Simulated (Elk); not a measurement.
# TiTe (P6_3/mmc) in Elk: further runs, part 2 of 2

Elk 11.2.3 (patched build). Earlier steps stand in the parts before.

## Step 3: Equation of state, LDA, 19.64 Å³/atom (volume scaled by 0.96)

elk.in

```
tasks
  0

xctype
  3

rgkmax
  10.0

gmaxvr
  20.0

lmaxapw
  10

lmaxo
  10

nrmtscf
  1.5

nxlo
  2

lorbcnd
  .true.

nempty
  8

epspot
  1e-06

epsengy
  1e-05

maxscl
  120

stype
  3

swidth
  0.001837466

tforce
  .true.

sppath
  './'

avec
  7.16220320473 0.00000000000 0.00000000000
  -3.58110160237 6.20264992232 0.00000000000
  0.00000000000 0.00000000000 11.93638394598

atoms
  2
  'Te.in'
  2
  0.6666666667 0.3333333333 0.7500000000   0.000 0.000 0.000
  0.3333333333 0.6666666667 0.2500000000   0.000 0.000 0.000
  'Ti.in'
  2
  0.0000000000 0.0000000000 0.5000000000   0.000 0.000 0.000
  0.0000000000 0.0000000000 0.0000000000   0.000 0.000 0.000

ngridk
  8 8 4
```

Te.in

```
 'Te'                                       : spsymb
 'tellurium'                                : spname
  -52.0000                                  : spzn
   232600.5708                              : spmass
  0.277350E-06    2.5200    40.9670    600    : rminsp, rmt, rmaxsp, nrmt
  17                                        : nstsp
   1   0   1   2.00000  T                   : nsp, lsp, ksp, occsp, spcore
   2   0   1   2.00000  T
   2   1   1   2.00000  T
   2   1   2   4.00000  T
   3   0   1   2.00000  T
   3   1   1   2.00000  T
   3   1   2   4.00000  T
   3   2   2   4.00000  T
   3   2   3   6.00000  T
   4   0   1   2.00000  T
   4   1   1   2.00000  T
   4   1   2   4.00000  T
   4   2   2   4.00000  F
   4   2   3   6.00000  F
   5   0   1   2.00000  F
   5   1   1   2.00000  F
   5   1   2   2.00000  F
   1                                        : apword
    0.1500   0  F                           : apwe0, apwdm, apwve
   0                                        : nlx
   5                                        : nlorb
   0   2                                    : lorbl, lorbord
    0.1500   0  F                           : lorbe0, lorbdm, lorbve
    0.1500   1  F
   1   2                                    : lorbl, lorbord
    0.1500   0  F                           : lorbe0, lorbdm, lorbve
    0.1500   1  F
   2   2                                    : lorbl, lorbord
    0.1500   0  F                           : lorbe0, lorbdm, lorbve
    0.1500   1  F
   2   2                                    : lorbl, lorbord
    0.1500   0  F                           : lorbe0, lorbdm, lorbve
   -1.5022   0  T
   0   2                                    : lorbl, lorbord
    0.1500   0  F                           : lorbe0, lorbdm, lorbve
   -0.5594   0  T
```

Ti.in

```
 'Ti'                                       : spsymb
 'titanium'                                 : spname
  -22.0000                                  : spzn
   87256.20317                              : spmass
  0.426401E-06    2.3200    49.1981    500    : rminsp, rmt, rmaxsp, nrmt
   9                                        : nstsp
   1   0   1   2.00000  T                   : nsp, lsp, ksp, occsp, spcore
   2   0   1   2.00000  T
   2   1   1   2.00000  T
   2   1   2   4.00000  T
   3   0   1   2.00000  F
   3   1   1   2.00000  F
   3   1   2   4.00000  F
   3   2   2   2.00000  F
   4   0   1   2.00000  F
   1                                        : apword
    0.1500   0  F                           : apwe0, apwdm, apwve
   0                                        : nlx
   5                                        : nlorb
   0   2                                    : lorbl, lorbord
    0.1500   0  F                           : lorbe0, lorbdm, lorbve
    0.1500   1  F
   1   2                                    : lorbl, lorbord
    0.1500   0  F                           : lorbe0, lorbdm, lorbve
    0.1500   1  F
   2   2                                    : lorbl, lorbord
    0.1500   0  F                           : lorbe0, lorbdm, lorbve
    0.1500   1  F
   0   2                                    : lorbl, lorbord
    0.1500   0  F                           : lorbe0, lorbdm, lorbve
   -2.2872   0  T
   1   2                                    : lorbl, lorbord
    0.1500   0  F                           : lorbe0, lorbdm, lorbve
   -1.4164   0  T
```

Potentials or basis: APW+lo converged.

On the command line:

```
OMP_NUM_THREADS=4 elk
```

Hardware: 4 threads of Intel Xeon 6975P-C (Granite Rapids), shared host.

It converged, with:

* Free energy: -415972.4521 eV
* Band gap on the k mesh: none (metal or under the smearing width)
* Density of states at the Fermi level: 4.06 states/eV per cell

Caveat: some core charge leaks from the spheres.

## Step 4: Equation of state, LDA, 20.05 Å³/atom (volume scaled by 0.98)

Changes to elk.in since step 3:

```diff
@@ -52,5 +52,5 @@
 avec
-  7.16220320473 0.00000000000 0.00000000000
-  -3.58110160237 6.20264992232 0.00000000000
-  0.00000000000 0.00000000000 11.93638394598
+  7.21159927066 0.00000000000 0.00000000000
+  -3.60579963533 6.24542817020 0.00000000000
+  0.00000000000 0.00000000000 12.01870643663
```

Te.in is that of step 3.

Ti.in is that of step 3.

On the command line:

```
OMP_NUM_THREADS=4 elk
```

Hardware: 4 threads of Intel Xeon 6975P-C (Granite Rapids), shared host.

It converged, with:

```yaml
Free_energy: -415972.4946 eV
Band_gap_on_the_k_mesh: none (metal or under the smearing width)
Density_of_states_at_the_Fermi_level: 4.23 states/eV per cell
```

Caveat: some core charge leaks from the spheres.

## Step 5: Equation of state, LDA, 20.46 Å³/atom

Changes to elk.in since step 4:

```diff
@@ -52,5 +52,5 @@
 avec
-  7.21159927066 0.00000000000 0.00000000000
-  -3.60579963533 6.24542817020 0.00000000000
-  0.00000000000 0.00000000000 12.01870643663
+  7.26032777081 0.00000000000 0.00000000000
+  -3.63016388541 6.28762828925 0.00000000000
+  0.00000000000 0.00000000000 12.09991637598
```

Te.in is that of step 4.

Ti.in is that of step 4.

On the command line:

```
OMP_NUM_THREADS=4 elk
```

Hardware: 4 threads of Intel Xeon 6975P-C (Granite Rapids), shared host.

The run converged. Its results:

* Free energy: -415972.5130 eV
* Band gap on the k mesh: none (metal or under the smearing width)
* Density of states at the Fermi level: 4.39 states/eV per cell

Caveat: some core charge leaks from the spheres.

## Step 6: Equation of state, LDA, 20.87 Å³/atom (volume scaled by 1.02)

Changes to elk.in since step 5:

```diff
@@ -52,5 +52,5 @@
 avec
-  7.26032777081 0.00000000000 0.00000000000
-  -3.63016388541 6.28762828925 0.00000000000
-  0.00000000000 0.00000000000 12.09991637598
+  7.30841081289 0.00000000000 0.00000000000
+  -3.65420540654 6.32926942524 0.00000000000
+  0.00000000000 0.00000000000 12.18005060781
```

Te.in is that of step 5.

Ti.in is that of step 5.

Potentials or basis: APW+lo converged.

On the command line:

```
OMP_NUM_THREADS=4 elk
```

It converged, with:

* Free energy: -415972.5097 eV
* Band gap on the k mesh: none (metal or under the smearing width)
* Density of states at the Fermi level: 4.54 states/eV per cell

Caveat: some core charge leaks from the spheres.

## Step 7: Equation of state, LDA, 21.28 Å³/atom (volume scaled by 1.04)

Changes to elk.in since step 6:

```diff
@@ -52,5 +52,5 @@
 avec
-  7.30841081289 0.00000000000 0.00000000000
-  -3.65420540654 6.32926942524 0.00000000000
-  0.00000000000 0.00000000000 12.18005060781
+  7.35586935586 0.00000000000 0.00000000000
+  -3.67793467783 6.37036972898 0.00000000000
+  0.00000000000 0.00000000000 12.25914406184
```

Te.in is that of step 6.

Ti.in is that of step 6.

On the command line:

```
OMP_NUM_THREADS=4 elk
```

Hardware: 4 threads of Intel Xeon 6975P-C (Granite Rapids), shared host.

It converged, with:

| Quantity | Value |
| --- | --- |
| Free energy | -415972.4872 eV |
| Band gap on the k mesh | none (metal or under the smearing width) |
| Density of states at the Fermi level | 4.69 states/eV per cell |

Caveat: some core charge leaks from the spheres.

## Step 8: Equation of state, LDA, 21.69 Å³/atom (volume scaled by 1.06)

Changes to elk.in since step 7:

```diff
@@ -52,5 +52,5 @@
 avec
-  7.35586935586 0.00000000000 0.00000000000
-  -3.67793467783 6.37036972898 0.00000000000
-  0.00000000000 0.00000000000 12.25914406184
+  7.40272329002 0.00000000000 0.00000000000
+  -3.70136164510 6.41094642627 0.00000000000
+  0.00000000000 0.00000000000 12.33722988724
```

Te.in is that of step 7.

Ti.in is that of step 7.

On the command line:

```
OMP_NUM_THREADS=4 elk
```

It converged, with:

```yaml
Free_energy: -415972.4473 eV
Band_gap_on_the_k_mesh: none (metal or under the smearing width)
Density_of_states_at_the_Fermi_level: 4.85 states/eV per cell
```

Caveat: some core charge leaks from the spheres.

## Step 9: Equation of state, LDA

Potentials or basis: APW+lo converged.

No new run: the results of the series are fitted here.

What came out:

```
Equilibrium volume                        : 20.60 Å³/atom
Bulk modulus at fixed shape and positions : 102 GPa
Pressure derivative of the bulk modulus   : 4.5
```

Energy against volume, from the lowest point:
```
volume (Å³/atom)  energy (meV/atom)
          19.235              32.53
          19.644              15.21
          20.054               4.60
          20.463               0.00
          20.872               0.80
          21.281               6.44
          21.691              16.42
```

Caveat: the cell was scaled at fixed shape and fractional positions, which overstates the stiffness of a crystal with free parameters, most of all of layers and chains. Spin-orbit coupling is left out, which matters for the levels of Te.
